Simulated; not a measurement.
# MnPt3: magnetic states

One table from this session's results is given with a row withheld; the runs are named, their logs left out.

Program: an electronic-structure code. Level of theory: DFT r2SCAN, scalar-relativistic, plane waves, PAW. These are calculated values, not measurements.

1 further run of the same task is left out (set aside as unsound or not needed). Runs told in other sessions of the task aren't counted.

## The structure to begin with

It takes space group Pm-3m (No. 221, cubic). Conventional cell: a = 3.897 Å, b = 3.897 Å, c = 3.897 Å, α = 90.00°, β = 90.00°, γ = 90.00°. Mn (site symmetry m-3m) has 12 Pt at 2.76 Å in its first shell of neighbours. Pt (site symmetry 4/mmm) is surrounded by 4 Mn at 2.76 Å and 8 Pt at 2.76 Å.

Coordinates:

```xyz
4
Lattice="3.8970 0.0000 0.0000 0.0000 3.8970 0.0000 0.0000 0.0000 3.8970" Properties=species:S:1:pos:R:3 pbc="T T T"
Mn    0.0000    0.0000    0.0000
Pt    0.0000    1.9485    1.9485
Pt    1.9485    0.0000    1.9485
Pt    1.9485    1.9485    0.0000
```

Source of the structure: the Crystallography Open Database. It is taken as it stands there.

## The base run, which the others are set against

The input, input.yaml:

```yaml
crystal:
  lattice:
    - [3.897, 0.0, 0.0]
    - [0.0, 3.897, 0.0]
    - [0.0, 0.0, 3.897]
  atoms:
    - { symbol: Mn, position: [0.0, 0.0, 0.0], spin: 4.45 }
    - { symbol: Pt, position: [0.0, 0.5, 0.5], spin: 0.27 }
    - { symbol: Pt, position: [0.5, 0.0, 0.5], spin: 0.27 }
    - { symbol: Pt, position: [0.5, 0.5, 0.0], spin: 0.27 }
basis:
  ecutwfc: 500
kpoints:
  mp_grid: { grid: [12, 12, 12] }
hamiltonian:
  xc: r2scan
scf:
  occupations: { method: gaussian, width: 0.1 }
output:
  forces: true
  stress: true
  eigenvalues: true
  populations: true
magnetization:
  spin_polarized: true
```

It was run beforehand and gave: -10379.1042 eV/atom at zero smearing, pressure 2.13 GPa, largest force 0.000 eV/Å, no gap on the mesh, site moments Mn +4.04, Pt +0.19 (×3) μB, in 19 SCF cycles and 50 s.

Set-up of the first run:

The input, input.yaml:

```yaml
crystal:
  lattice:
    - [3.897, 0.0, 0.0]
    - [0.0, 3.897, 0.0]
    - [0.0, 0.0, 3.897]
  atoms:
    - { symbol: Mn, position: [0.0, 0.0, 0.0] }
    - { symbol: Pt, position: [0.0, 0.5, 0.5] }
    - { symbol: Pt, position: [0.5, 0.0, 0.5] }
    - { symbol: Pt, position: [0.5, 0.5, 0.0] }
basis:
  ecutwfc: 500
kpoints:
  mp_grid: { grid: [12, 12, 12] }
hamiltonian:
  xc: r2scan
scf:
  occupations: { method: gaussian, width: 0.1 }
  lower_state_search: "off"
output:
  forces: true
  stress: true
  eigenvalues: true
```

Command:

```
$ dft run input.yaml --threads 1 --pin off --max-ram 2560MiB --backend cpu --events-out ev --progress --plain --runs-dir out
```

Among the steps run: Magnetic start: no spin polarisation; Magnetic start: ferromagnetic; Start: large parallel starting moments; Start: antiferromagnetic, doubled cell, propagation vector (0, 0, 1/2); Start: antiferromagnetic, doubled cell, propagation vector (0, 1/2, 1/2); Magnetic start: antiferromagnetic, doubled cell, propagation vector (1/2, 1/2, 1/2); Magnetic start: small parallel starting moments.

One table of the session follows, with a row left open; its other results are not shown here.

It belongs to the step «Which state is lowest». 

| start | energy above the lowest (meV/atom) |
| --- | --- |
| ferromagnetic | 0.00 |
| large parallel starting moments | 0.00 |
| small parallel starting moments | 0.00 |
| antiferromagnetic, doubled cell, propagation vector (0, 1/2, 1/2) | 7.58 |
| antiferromagnetic, doubled cell, propagation vector (0, 0, 1/2) | ? |
| antiferromagnetic, doubled cell, propagation vector (1/2, 1/2, 1/2) | 51.6 |
| no spin | 689 |

**Question.** Estimate the row for antiferromagnetic, doubled cell, propagation vector (0, 0, 1/2).

**Answer.** energy above the lowest (meV/atom): 10.9. In the column «energy above the lowest (meV/atom)» it lies between antiferromagnetic, doubled cell, propagation vector (0, 1/2, 1/2) (7.58) and antiferromagnetic, doubled cell, propagation vector (1/2, 1/2, 1/2) (51.6).

Limits of these values: Only these starts were tried, so a lower state is not ruled out. The magnetic state reached may not be the lowest one. Warnings in the runs' records: stability check not made.

Time and hardware: 8 of the runs behind this (r2SCAN single point; inputs of 4 to 8 atoms) needed 12 s to 2.3 min of wall time each (median 57 s), on one thread of Arm Neoverse V2 or Intel Xeon 6975P-C (Granite Rapids). The hosts were shared, and the program was a development build.
